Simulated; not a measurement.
Crystal: InAs.

```
CELL_PARAMETERS angstrom
4.31140 0.00000 0.00000
-2.15570 3.73378 0.00000
0.00000 0.00000 7.08879
ATOMIC_POSITIONS crystal
In 0.33333 0.66667 0.00059
In 0.66667 0.33333 0.50059
As 0.33333 0.66667 0.37491
As 0.66667 0.33333 0.87491
```

Measurements of this composition are mostly on another form, of space group No. 216.

A run of the program on this cell left the log below. Logs are shortened: lines on timing, memory, paths and dates and some standing lists are left out, and cuts for length are marked.

```text
Warning: RAYON_NUM_THREADS=2 ignored (pool sized by the plan → 2); use --threads N
Engine: dft, aarch64-unknown-linux-gnu
Pseudopotentials: kind: paw
Pseudopotential: In, paw, valence charge 13, recommended cutoff 420 eV (normal), In.paw
Pseudopotential: As, paw, valence charge 15, recommended cutoff 420 eV (normal), As.paw
Functional definition: HISS
  parameter a = 0.6
  parameter omega_sr = 0.84/bohr
  parameter omega_lr = 0.20/bohr
  exchange = wpbe_x - a*(pbe_x_sr(omega_lr) - pbe_x_sr(omega_sr)) + a*(exact_x_sr(omega_lr) - exact_x_sr(omega_sr))
  correlation = pbe_c
Crystal: 4 atoms, lattice volume = 114.114 Å³
Basis set: ecut = 420 eV, 2237 PW (Γ), exchange–correlation on 60×60×96 points (8 copies of the dense FFT grid, shifted against one another)
Bands: 34, of which v1, the nominal top of the filled ones, is band 28 counted from 1 (27 counted from 0)
Symmetry: 12 space group operations
Space group: P63mc (ITA 186), of the structure as read, at distance tolerance 4.9e-5 Å
k-points: 8 of 32
Non-local potential: In, projectors of the file, l = 0: 2, l = 1: 2, l = 2: 2, l = 3: 2
Non-local potential: As, projectors of the file, l = 0: 2, l = 1: 2, l = 2: 3, l = 3: 1
PAW form: soft (Blöchl's): semilocal exchange-correlation on the pseudo side does not see the compensation charge
PAW frozen core: In, regenerated for the run's functional, and the local potential with it (the file was generated under x = pbe(κ = 0.804, μ = 0.2195149727645171), c = pbe(β = 0.06672455060314922))
PAW frozen core: As, regenerated for the run's functional, and the local potential with it (the file was generated under x = pbe(κ = 0.804, μ = 0.2195149727645171), c = pbe(β = 0.06672455060314922))
PAW one-centre angular grid: In, 590 points (default); XC on 64 Gauss nodes
[... 228 lines left out ...]
  E_exx        = -188.925936  (= α·E_x^exact, valence–valence)
  E_paw        = -11936.837320  (= ΣΔE_a)
  E_vpaw       = -25.325546  (= ΣTr[D̂ρ^β])
  E_aug_tail   = 0.000069  (compensation charges beyond the density's cutoff)
  E_ewald      = -5024.062068
  E_core_change = 6.891071  (= ΣΔE_core)
  E_smearing   = -0.000014  (= −TS)
  E_closure    = -0.000000  (closes the sum)
  Σ components = -20911.497428   (vs F -20911.497428, Δ=0.00e0)
--- Forces (eV/Å), atoms counted from 1 ---
  atom   1  In    -0.00000000     0.00000000    -0.00369503
  atom   2  In     0.00000000    -0.00000000    -0.00369503
  atom   3  As    -0.00000000    -0.00000000     0.00369551
  atom   4  As     0.00000000     0.00000000     0.00369551
  max |Σ_I F_I| component: 9.66e-7 eV/Å
--- Stress (GPa, compression-positive) ---
       -0.005813       0.000000       0.000000
        0.000000      -0.005813      -0.000000
        0.000000      -0.000000       0.009070
  P = ⅓ Tr σ = -0.0009 GPa (-0.009 kbar)
--- Band table (eV; the first three rows and the last of 8) ---
  k-point 0: bands = ["-31.5003", "-31.5002", "-31.4934", "-31.4934", "-31.4932", "-31.4932", "-31.4833", "-31.4833", "-31.4831", "-31.4831", "-9.9310", "-9.7990", "-9.7898", "-9.7898", "-9.7658", "-9.7658", "-9.6638", "-9.6638", "-9.6409", "-9.6409", "-6.7184", "-4.9348", "0.6992", "5.9754", "5.9754", "7.1094", "7.1893", "7.1893", "8.0704", "8.8009"]
  k-point 1: bands = ["-31.5002", "-31.5002", "-31.4933", "-31.4933", "-31.4933", "-31.4933", "-31.4832", "-31.4832", "-31.4832", "-31.4832", "-9.8673", "-9.8673", "-9.7789", "-9.7789", "-9.7789", "-9.7789", "-9.6513", "-9.6513", "-9.6513", "-9.6513", "-5.9907", "-5.9907", "3.1664", "3.1664", "6.5188", "6.5188", "6.5188", "6.5188", "9.4396", "9.4396"]
  k-point 2: bands = ["-31.5001", "-31.5000", "-31.4935", "-31.4934", "-31.4933", "-31.4931", "-31.4833", "-31.4831", "-31.4830", "-31.4828", "-9.9597", "-9.8613", "-9.7787", "-9.7705", "-9.7396", "-9.7393", "-9.6721", "-9.6594", "-9.6533", "-9.6357", "-6.0681", "-4.5333", "0.8904", "3.5128", "3.8912", "5.1468", "6.3158", "6.5667", "9.9801", "10.1582"]
  k-point 7: bands = ["-31.5000", "-31.5000", "-31.4935", "-31.4935", "-31.4932", "-31.4932", "-31.4831", "-31.4831", "-31.4828", "-31.4828", "-9.9464", "-9.9464", "-9.7458", "-9.7458", "-9.7374", "-9.7374", "-9.6631", "-9.6631", "-9.6474", "-9.6474", "-4.6794", "-4.6794", "1.0147", "1.0147", "4.1177", "4.1177", "5.4054", "5.4054", "10.4661", "10.4661"]
  guard bands above this table: 4 of the run's 34 bands. The solve was not asked for them (output.publish_guard_bands: true or output.eigenvalues: true publishes all)
--- Relaxed structure (4 steps of the walk, 4 accepted, 1 SCFs on fresh bases) ---
  F+E_penalty+E_count = -20911.49742786 eV   max|allowed force component| = 3.695e-3 eV/Å   (the final SCF, on the basis selected at the relaxed cell)
  cell:  # Å, volume = 111.5503 Å³
    - [4.288709214978782, 2.871555948635681e-11, 8.559513773589243e-35]
    - [-2.1443546075142597, 3.7141311296016846, 1.5487593438059033e-34]
    - [1.4073517192554388e-34, 3.752937918014504e-34, 7.003042761698146]
  atoms:
    - { symbol: In, position: [0.33333333333333326, 0.6666666666666665, 0.00021796268743466666] }
    - { symbol: In, position: [0.6666666666666666, 0.33333333333333326, 0.5002179626874345] }
    - { symbol: As, position: [0.33333333333333326, 0.6666666666666665, 0.3752820373125653] }
    - { symbol: As, position: [0.6666666666666666, 0.33333333333333326, 0.8752820373125652] }
```

**Question.** Write the input and the command behind it.

**Answer.** Relaxation of cell and atoms with HISS, no spin polarisation. The files as run (others can give the same):

input.yaml
```yaml
crystal:
  lattice:
    - [4.3113997005, 0.0, 0.0]
    - [-2.1556998503, 3.7337816665, 0.0]
    - [0.0, 0.0, 7.08878558]
  atoms:
    - { symbol: In, position: [0.3333333333, 0.6666666667, 0.00058814] }
    - { symbol: In, position: [0.6666666667, 0.3333333333, 0.50058814] }
    - { symbol: As, position: [0.3333333333, 0.6666666667, 0.37491186] }
    - { symbol: As, position: [0.6666666667, 0.3333333333, 0.87491186] }
hamiltonian:
  xc: hiss
  pseudopotentials: { kind: paw }
kpoints:
  mp_grid: { grid: [4, 4, 2] }
scf:
  occupations: { method: fermi_dirac, width: 0.05 }
  exx: { singularity: none }
output:
  forces: true
  stress: true
relax:
  f_tol: 0.01
  max_steps: 40
  cell: { stress_tol: 0.05 }
```

Potentials or basis: built-in PAW.
Run with:
```bash
$ dft run input.yaml --threads 2 --pin off --max-ram 5632MiB --backend cpu --events-out ev --progress --plain --runs-dir out
```

Caveat: the k mesh is coarse (spacing up to 0.44 Å⁻¹), so the values aren't converged, least of all with exact exchange; the plane-wave basis is chosen anew once the cell has moved, so the energies of steps on either side of that aren't comparable; spin-orbit coupling is left out, which moves the levels of the heavy elements; the PAW data sets come from PBE, with cores solved anew for the run's functional, which leaves a small shift of forces and pressure.

Timing: the HISS cell relaxation behind this (4 atoms in its input) took 2.2 min of wall time on 2 threads of Arm Neoverse V2, with a peak memory of 1.4 GiB. The host was shared, so the time is rough. The program was a development build.
